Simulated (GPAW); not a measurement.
# CdSe (F-43m) in GPAW: further runs

The runs below take CdSe through relaxation of cell and atoms, single point, with PBE+D4, PBE.

Program: GPAW 26.7.0. These are calculated values, not measurements. Logs are shortened: lines on timing, memory, paths and dates and some standing lists are left out, and cuts for length are marked. The log counts tension as positive stress, the text compression.

### 1 The crystal as given

The structure is cubic, space group F-43m (No. 216). The conventional cell has a = 6.141 Å, b = 6.141 Å, c = 6.141 Å, α = 90.00°, β = 90.00°, γ = 90.00°. Cd (site symmetry -43m) is surrounded by 4 Se at 2.66 Å. Around Se (site symmetry -43m) lie 4 Cd at 2.66 Å.

Measurements of this composition are mostly on another form, of space group No. 186.

### 2 Relaxation of cell and atoms, PBE+D4

run.py

```python
from ase.calculators.mixing import SumCalculator
from ase.filters import FrechetCellFilter
from ase.io import read, write
from ase.optimize import BFGS
from dftd4.ase import DFTD4
from gpaw import GPAW, PW

atoms = read('POSCAR')

calc = GPAW(mode=PW(600),
            xc='PBE',
            kpts={'size': (8, 8, 8), 'gamma': True},
            occupations={'name': 'fermi-dirac', 'width': 0.05},
            nbands=18,
            convergence={'density': 1e-05, 'forces': 0.0001},
            maxiter=150,
            txt='gpaw.txt')
atoms.calc = SumCalculator([calc, DFTD4(method='pbe')])
opt = BFGS(FrechetCellFilter(atoms), trajectory='relax.traj', logfile='-')
done = opt.run(fmax=0.02, steps=100)
calc.write('gs.gpw')
write('result.traj', atoms)
print('Converged:', done)
print('Cell:', atoms.cell.cellpar().round(4))
print('Volume:', round(atoms.get_volume(), 4))
print(atoms.get_scaled_positions().round(5))
```

POSCAR

```
CdSe
1.0
    0.0000000000      3.0702711986      3.0702711986
    3.0702711986      0.0000000000      3.0702711986
    3.0702711986      3.0702711986      0.0000000000
Cd Se
1 1
Direct
    0.0000000000      0.0000000000      0.0000000000
    0.2500000000      0.2500000000      0.2500000000
```

Potentials or basis: GPAW PAW data sets (gpaw-data 1.2.1), pw.

On the command line:

```console
$ OMP_NUM_THREADS=1 python run.py
```

gpaw.txt:

```text
__  _  _
 | _ |_)|_||  |
 |__||  | ||/\| - 26.7.0

Input parameters:
  mode=PW(ecut=600.0),
  convergence={'density': 1e-05, 'forces': 0.0001},
  kpts=MonkhorstPack(size=(8, 8, 8), gamma=True),
  maxiter=150,
  nbands=18,
  occupations=Occupations(name='fermi-dirac', width=0.05),
  xc=XC(name='PBE')

Diagonalizing LCAO Hamiltonian
Converting LCAO to pw mode

            Se

       Cd

Atoms  # Å, Bohr magnetons
|   | symbol |        x |        y |        z |    initial magnetic moments |
|---|--------|----------|----------|----------|-----------------------------|
| 0 |     Cd | 0.000000 | 0.000000 | 0.000000 | ( 0.0000,  0.0000,  0.0000) |
| 1 |     Se | 1.535136 | 1.535136 | 1.535136 | ( 0.0000,  0.0000,  0.0000) |

Unit cell  # Å
| periodic |        x |        y |        z |  lengths |    angles |
|----------|----------|----------|----------|----------|-----------|
|      yes | 0.000000 | 3.070271 | 3.070271 | 4.342019 | 60.000000 |
|      yes | 3.070271 | 0.000000 | 3.070271 | 4.342019 | 60.000000 |
|      yes | 3.070271 | 3.070271 | 0.000000 | 4.342019 | 60.000000 |

Number of symmetries: 24
Symmetry operations  # r_c * U_cc + t_c -> r_c
|    | kind |            matrix            |
|----|------|------------------------------|
|  0 |  E   |  1, 0, 0,  0, 1, 0,  0, 0, 1 |
|  1 |  σ   |  1, 0, 0,  0, 0, 1,  0, 1, 0 |
|  2 |  σ   |  1, 0,-1,  0, 1,-1,  0, 0,-1 |
|  3 |  C3  |  1, 0,-1,  0, 0,-1,  0, 1,-1 |
|  4 |  C3  |  1,-1, 0,  0,-1, 1,  0,-1, 0 |
|  5 |  σ   |  1,-1, 0,  0,-1, 0,  0,-1, 1 |
|  6 |  σ   |  0, 1, 0,  1, 0, 0,  0, 0, 1 |
|  7 |  C3  |  0, 1, 0,  0, 0, 1,  1, 0, 0 |
|  8 |  C2  |  0, 1,-1,  1, 0,-1,  0, 0,-1 |
|  9 |  S4  |  0, 1,-1,  0, 0,-1,  1, 0,-1 |
| 10 |  C3  |  0, 0, 1,  1, 0, 0,  0, 1, 0 |
| 11 |  σ   |  0, 0, 1,  0, 1, 0,  1, 0, 0 |
| 12 |  S4  |  0, 0,-1,  1, 0,-1,  0, 1,-1 |
| 13 |  C3  |  0, 0,-1,  0, 1,-1,  1, 0,-1 |
| 14 |  S4  |  0,-1, 1,  1,-1, 0,  0,-1, 0 |
| 15 |  C2  |  0,-1, 1,  0,-1, 0,  1,-1, 0 |
| 16 |  C3  |  0,-1, 0,  1,-1, 0,  0,-1, 1 |
| 17 |  S4  |  0,-1, 0,  0,-1, 1,  1,-1, 0 |
| 18 |  S4  | -1, 1, 0, -1, 0, 1, -1, 0, 0 |
| 19 |  C3  | -1, 1, 0, -1, 0, 0, -1, 0, 1 |
| 20 |  C3  | -1, 0, 1, -1, 1, 0, -1, 0, 0 |
| 21 |  S4  | -1, 0, 1, -1, 0, 0, -1, 1, 0 |
| 22 |  σ   | -1, 0, 0, -1, 1, 0, -1, 0, 1 |
| 23 |  C2  | -1, 0, 0, -1, 0, 1, -1, 1, 0 |

BZ-sampling:
  Number of BZ points: 512
  Number of IBZ points: 29

  Monkhorst-Pack size: [8, 8, 8]
  Monkhorst-Pack shift: [0.0625, 0.0625, 0.0625]

K-points  # in reciprocal-cell coordinates
|     |                                coordinates |     weight |
|-----|--------------------------------------------|------------|
|   0 | (  0.00000000,   0.00000000,   0.00000000) | 0.00195312 |
|   1 | (  0.12500000,   0.12500000,   0.00000000) | 0.01171875 |
|   2 | (  0.12500000,   0.12500000,   0.12500000) | 0.01562500 |
|   3 | (  0.25000000,   0.12500000,   0.12500000) | 0.02343750 |
|   4 | (  0.25000000,   0.25000000,   0.00000000) | 0.01171875 |
|   5 | (  0.25000000,   0.25000000,   0.12500000) | 0.04687500 |
|   6 | (  0.25000000,   0.25000000,   0.25000000) | 0.01562500 |
|   7 | (  0.37500000,   0.25000000,  -0.37500000) | 0.04687500 |
|   8 | (  0.37500000,   0.25000000,   0.12500000) | 0.04687500 |
|   9 | (  0.37500000,   0.25000000,   0.25000000) | 0.04687500 |
| ... |                                            |            |
|  28 | (  0.50000000,   0.50000000,   0.50000000) | 0.00781250 |
[... 142 lines left out ...]
Fermi level: 3.645
Eigenvalues  # (at kpt = [0.000, 0.000, 0.000])
| band index |      eig [eV] | occ [0-2] |
|------------|---------------|-----------|
|          0 |        -9.106 |     2.000 |
|          1 |        -4.464 |     2.000 |
|          2 |        -4.464 |     2.000 |
|          3 |        -4.464 |     2.000 |
|          4 |        -4.115 |     2.000 |
|          5 |        -4.115 |     2.000 |
[... 10 lines left out ...]
|         16 |        15.352 |     0.000 |
|         17 |        15.352 |     0.000 |

Gap: 0.545 eV
Transition (v -> c):
  (s=0, k=0, n=8, [0.00, 0.00, 0.00]) -> (s=0, k=0, n=9, [0.00, 0.00, 0.00])
No difference between direct/indirect transitions

Stress tensor  # eV/Ang^3
|         x |         y |         z |
|-----------|-----------|-----------|
| -0.006708 | -0.000000 | -0.000000 |
| -0.000000 | -0.006708 | -0.000000 |
| -0.000000 | -0.000000 | -0.006708 |

Forces  # eV/Ang
|        x |        y |       z |
|----------|----------|---------|
|  0.00000 |  0.00000 | 0.00000 |  # Cd   0
| -0.00000 | -0.00000 | 0.00000 |  # Se   1

Diagonalizing LCAO Hamiltonian
Converting LCAO to pw mode

            Se

       Cd

Atoms  # Å, Bohr magnetons
|   | symbol |        x |        y |        z |    initial magnetic moments |
|---|--------|----------|----------|----------|-----------------------------|
| 0 |     Cd | 0.000000 | 0.000000 | 0.000000 | ( 0.0000,  0.0000,  0.0000) |
| 1 |     Se | 1.533416 | 1.533416 | 1.533416 | ( 0.0000,  0.0000,  0.0000) |

Unit cell  # Å
| periodic |        x |        y |        z |  lengths |    angles |
|----------|----------|----------|----------|----------|-----------|
|      yes | 0.000000 | 3.066832 | 3.066832 | 4.337156 | 60.000000 |
|      yes | 3.066832 | 0.000000 | 3.066832 | 4.337156 | 60.000000 |
|      yes | 3.066832 | 3.066832 | 0.000000 | 4.337156 | 60.000000 |

Number of symmetries: 6
Symmetry operations  # r_c * U_cc + t_c -> r_c
|   | kind |            matrix            |
|---|------|------------------------------|
| 0 |  E   |  1, 0, 0,  0, 1, 0,  0, 0, 1 |
| 1 |  σ   |  1, 0, 0,  0, 0, 1,  0, 1, 0 |
| 2 |  σ   |  0, 1, 0,  1, 0, 0,  0, 0, 1 |
| 3 |  C3  |  0, 1, 0,  0, 0, 1,  1, 0, 0 |
| 4 |  C3  |  0, 0, 1,  1, 0, 0,  0, 1, 0 |
| 5 |  σ   |  0, 0, 1,  0, 1, 0,  1, 0, 0 |

BZ-sampling:
  Number of BZ points: 512
  Number of IBZ points: 65

  Monkhorst-Pack size: [8, 8, 8]
  Monkhorst-Pack shift: [0.0625, 0.0625, 0.0625]

K-points  # in reciprocal-cell coordinates
|     |                                coordinates |     weight |
|-----|--------------------------------------------|------------|
|   0 | (  0.00000000,   0.00000000,   0.00000000) | 0.00195312 |
|   1 | (  0.12500000,   0.00000000,  -0.12500000) | 0.01171875 |
|   2 | (  0.12500000,   0.00000000,   0.00000000) | 0.01171875 |
|   3 | (  0.12500000,   0.12500000,  -0.12500000) | 0.01171875 |
|   4 | (  0.12500000,   0.12500000,   0.00000000) | 0.01171875 |
|   5 | (  0.12500000,   0.12500000,   0.12500000) | 0.00390625 |
|   6 | (  0.25000000,  -0.12500000,  -0.12500000) | 0.01171875 |
|   7 | (  0.25000000,   0.00000000,  -0.25000000) | 0.01171875 |
|   8 | (  0.25000000,   0.00000000,  -0.12500000) | 0.02343750 |
|   9 | (  0.25000000,   0.00000000,   0.00000000) | 0.01171875 |
| ... |                                            |            |
|  64 | (  0.50000000,   0.50000000,   0.50000000) | 0.00195312 |

Plane wave coefficients: 1964
Cutoff: 600.0 eV

Spin-components: 1 (collinear spins)
Bands:           18
Projectors:      11
Spin-degeneracy: 2
Datatype:        complex128

Parallelization:
  kpt:    1
  domain: 1
  band:   1

Density:
  Valence electrons: 18.0
  Components: 1
  Grid points: [25 25 25]
  Charge: 0.0  # |e|
[... 122 lines left out ...]
Fermi level: 3.683
Eigenvalues  # (at kpt = [0.000, 0.000, 0.000])
| band index |      eig [eV] | occ [0-2] |
|------------|---------------|-----------|
|          0 |        -9.089 |     2.000 |
|          1 |        -4.440 |     2.000 |
|          2 |        -4.440 |     2.000 |
|          3 |        -4.440 |     2.000 |
|          4 |        -4.088 |     2.000 |
|          5 |        -4.088 |     2.000 |
[... 10 lines left out ...]
|         16 |        15.393 |     0.000 |
|         17 |        15.393 |     0.000 |

Gap: 0.551 eV
Transition (v -> c):
  (s=0, k=0, n=8, [0.00, 0.00, 0.00]) -> (s=0, k=0, n=9, [0.00, 0.00, 0.00])
No difference between direct/indirect transitions

Stress tensor  # eV/Ang^3
|         x |         y |         z |
|-----------|-----------|-----------|
| -0.007772 | -0.000000 | -0.000000 |
| -0.000000 | -0.007772 | -0.000000 |
| -0.000000 | -0.000000 | -0.007772 |

Forces  # eV/Ang
|        x |        y |        z |
|----------|----------|----------|
| -0.00000 | -0.00000 | -0.00000 |  # Cd   0
|  0.00000 |  0.00000 |  0.00000 |  # Se   1

Interpolating wave functions to new cell

            Se

       Cd

Atoms  # Å, Bohr magnetons
|   | symbol |         x |         y |         z |    initial magnetic moments |
|---|--------|-----------|-----------|-----------|-----------------------------|
| 0 |     Cd | -0.000000 | -0.000000 | -0.000000 | ( 0.0000,  0.0000,  0.0000) |
| 1 |     Se |  1.525863 |  1.525863 |  1.525863 | ( 0.0000,  0.0000,  0.0000) |

Unit cell  # Å
| periodic |        x |        y |        z |  lengths |    angles |
|----------|----------|----------|----------|----------|-----------|
|      yes | 0.000002 | 3.051726 | 3.051726 | 4.315792 | 59.999959 |
|      yes | 3.051726 | 0.000002 | 3.051726 | 4.315792 | 59.999959 |
|      yes | 3.051726 | 3.051726 | 0.000002 | 4.315792 | 59.999959 |

Number of symmetries: 6
Symmetry operations  # r_c * U_cc + t_c -> r_c
|   | kind |            matrix            |
|---|------|------------------------------|
| 0 |  E   |  1, 0, 0,  0, 1, 0,  0, 0, 1 |
| 1 |  σ   |  1, 0, 0,  0, 0, 1,  0, 1, 0 |
| 2 |  σ   |  0, 1, 0,  1, 0, 0,  0, 0, 1 |
| 3 |  C3  |  0, 1, 0,  0, 0, 1,  1, 0, 0 |
| 4 |  C3  |  0, 0, 1,  1, 0, 0,  0, 1, 0 |
| 5 |  σ   |  0, 0, 1,  0, 1, 0,  1, 0, 0 |

BZ-sampling:
  Number of BZ points: 512
  Number of IBZ points: 65

  Monkhorst-Pack size: [8, 8, 8]
  Monkhorst-Pack shift: [0.0625, 0.0625, 0.0625]

K-points  # in reciprocal-cell coordinates
|     |                                coordinates |     weight |
|-----|--------------------------------------------|------------|
|   0 | (  0.00000000,   0.00000000,   0.00000000) | 0.00195312 |
|   1 | (  0.12500000,   0.00000000,  -0.12500000) | 0.01171875 |
|   2 | (  0.12500000,   0.00000000,   0.00000000) | 0.01171875 |
|   3 | (  0.12500000,   0.12500000,  -0.12500000) | 0.01171875 |
|   4 | (  0.12500000,   0.12500000,   0.00000000) | 0.01171875 |
|   5 | (  0.12500000,   0.12500000,   0.12500000) | 0.00390625 |
|   6 | (  0.25000000,  -0.12500000,  -0.12500000) | 0.01171875 |
|   7 | (  0.25000000,   0.00000000,  -0.25000000) | 0.01171875 |
|   8 | (  0.25000000,   0.00000000,  -0.12500000) | 0.02343750 |
|   9 | (  0.25000000,   0.00000000,   0.00000000) | 0.01171875 |
| ... |                                            |            |
|  64 | (  0.50000000,   0.50000000,   0.50000000) | 0.00195312 |

Plane wave coefficients: 1924
Cutoff: 600.0 eV

Spin-components: 1 (collinear spins)
Bands:           18
Projectors:      11
Spin-degeneracy: 2
Datatype:        complex128

Parallelization:
  kpt:    1
  domain: 1
  band:   1

Density:
  Valence electrons: 18.0
  Components: 1
  Grid points: [25 25 25]
  Charge: 0.0  # |e|
[... 121 lines left out ...]
Fermi level: 3.852
Eigenvalues  # (at kpt = [0.000, 0.000, 0.000])
| band index |      eig [eV] | occ [0-2] |
|------------|---------------|-----------|
|          0 |        -9.016 |     2.000 |
|          1 |        -4.334 |     2.000 |
|          2 |        -4.334 |     2.000 |
|          3 |        -4.333 |     2.000 |
|          4 |        -3.965 |     2.000 |
|          5 |        -3.965 |     2.000 |
[... 10 lines left out ...]
|         16 |        15.575 |     0.000 |
|         17 |        15.575 |     0.000 |

Gap: 0.582 eV
Transition (v -> c):
  (s=0, k=0, n=8, [0.00, 0.00, 0.00]) -> (s=0, k=0, n=9, [0.00, 0.00, 0.00])
No difference between direct/indirect transitions

Stress tensor  # eV/Ang^3
|         x |         y |         z |
|-----------|-----------|-----------|
| -0.012660 | -0.000000 | -0.000000 |
| -0.000000 | -0.012660 | -0.000000 |
| -0.000000 | -0.000000 | -0.012660 |

Forces  # eV/Ang
|        x |        y |        z |
|----------|----------|----------|
|  0.00000 |  0.00000 |  0.00000 |  # Cd   0
| -0.00000 | -0.00000 | -0.00000 |  # Se   1

# Writing to gs.gpw (mode='')
```

It took 89 s on 1 thread of Intel Xeon Platinum 8259CL at 2.50GHz (Skylake/Cascade Lake), shared host; peak memory 0.25 GiB.

What came out:

```
Free energy                            : -6.3190 eV
Relaxed volume                         : 28.42 Å³/atom
Relaxed cell                           : a = 4.316 Å, b = 4.316 Å, c = 4.316 Å, α = 60.00°, β = 60.00°, γ = 60.00°
Space group after relaxing (to 0.05 Å) : F-43m (No. 216)
Energy gained by relaxing              : 1.4 meV/atom
Ionic steps                            : 3
Pressure after relaxing                : 0.0 GPa
Band gap on the k mesh                 : 0.58 eV, direct
Dispersion energy per atom             : -0.320 eV
```

The path:
```
step  energy change (eV)  largest force (eV/Å)  pressure (GPa)  volume (Å³)
   1              0.0000                0.0000           -0.87        57.88
   2             -0.0009                0.0000           -0.71        57.69
   3             -0.0027                0.0000            0.02        56.84
```

Final structure:
```xyz
2
Lattice="0.0000 3.0517 3.0517 3.0517 0.0000 3.0517 3.0517 3.0517 0.0000" Properties=species:S:1:pos:R:3 pbc="T T T"
Cd    0.0000    0.0000    0.0000
Se    1.5259    1.5259    1.5259
```

Caveat: the real-space grid changes only in steps as the cell moves. As with any semilocal functional, this PBE gap is likely too small.

### 3 Single point, PBE (volume scaled by 1.08)

run.py

```python
from ase.dft.bandgap import bandgap
from ase.io import read, write
from ase.units import GPa
from gpaw import GPAW, PW

atoms = read('POSCAR')

calc = GPAW(mode=PW(400),
            xc='PBE',
            kpts={'size': (6, 6, 6), 'gamma': True},
            occupations={'name': 'fermi-dirac', 'width': 0.05},
            nbands=18,
            convergence={'density': 1e-05, 'energy': 1e-05},
            maxiter=80,
            txt='gpaw.txt')
atoms.calc = calc
energy = atoms.get_potential_energy()
forces = atoms.get_forces()
stress = atoms.get_stress()
calc.write('gs.gpw')
write('result.traj', atoms)
print(f'Energy: {energy:.6f} eV')
print('Forces (eV/A):')
print(forces.round(4))
print('Stress (GPa):', (stress / GPa).round(3))
print('Fermi level:', round(calc.get_fermi_level(), 4), 'eV')
print(f'Gap: {bandgap(calc)[0]:.4f} eV, direct: {bandgap(calc, direct=True)[0]:.4f} eV')
```

POSCAR

```
CdSe
1.0
    0.0000000000      3.1500539396      3.1500539396
    3.1500539396      0.0000000000      3.1500539396
    3.1500539396      3.1500539396      0.0000000000
Cd Se
1 1
Direct
    0.0000000000      0.0000000000      0.0000000000
    0.2500000000      0.2500000000      0.2500000000
```

Potentials or basis: GPAW PAW data sets (gpaw-data 1.2.1), pw.

On the command line:

```console
$ OMP_NUM_THREADS=1 python run.py
```

It took 8.7 s on 1 thread of Arm Neoverse V1, shared host; peak memory 0.14 GiB.

These settings aren't checked as converged: the numbers below hold their error.

What came out:

| Quantity | Value |
| --- | --- |
| Free energy | -5.5553 eV |
| Pressure | -3.6 GPa |
| Band gap on the k mesh | 0.38 eV, direct |

Caveat: the cutoff is short for stress and forces, so pressures can be off by a GPa or more.

[end of part 1 of 2]
